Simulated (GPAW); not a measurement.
Here is a GPAW 26.7.0 calculation.

run.py

```python
from ase import Atoms
from ase.dft.bandgap import bandgap
from ase.io import write
from ase.units import GPa
from gpaw import GPAW, PW

atoms = Atoms(['Ta', 'Se', 'S'],
              cell=[[3.4333277683, 0.0, 0.0],
                    [-1.7166638842, 2.9733490669, 0.0],
                    [0.0, 0.0, 6.39995]],
              scaled_positions=[[0.0, 0.0, 0.010597],
                                [0.6666666667, 0.3333333333, 0.743908],
                                [0.3333333333, 0.6666666667, 0.245495]],
              pbc=True)

calc = GPAW(mode=PW(450),
            xc='LDA',
            kpts={'size': (7, 7, 4), 'gamma': True},
            occupations={'name': 'fermi-dirac', 'width': 0.05},
            nbands=25,
            maxiter=120,
            txt='gpaw.txt')
atoms.calc = calc
energy = atoms.get_potential_energy()
forces = atoms.get_forces()
stress = atoms.get_stress()
calc.write('gs.gpw')
write('result.traj', atoms)
print(f'Energy: {energy:.6f} eV')
print('Forces (eV/A):')
print(forces.round(4))
print('Stress (GPa):', (stress / GPa).round(3))
print('Fermi level:', round(calc.get_fermi_level(), 4), 'eV')
print(f'Gap: {bandgap(calc)[0]:.4f} eV, direct: {bandgap(calc, direct=True)[0]:.4f} eV')
```

Potentials or basis: the program's PAW data sets (release 1.2.1) made for this functional, pw.

Run with:

```console
$ OMP_NUM_THREADS=1 python run.py
```

(1) Estimate the pressure.

(2) Estimate the band gap on the k mesh.

(3) Predict the largest force.

## Answers

(1) -7.1 GPa.

(2) none (metal or under the smearing width).

(3) 0.606 eV/Å.

Caveat: the cutoff is short for stress and forces, so pressures can be off by a GPa or more.

A run of the LDA single point behind this (3 atoms in its input) took 20 s of wall time on one thread of Arm Neoverse V1. The host was shared with other jobs.
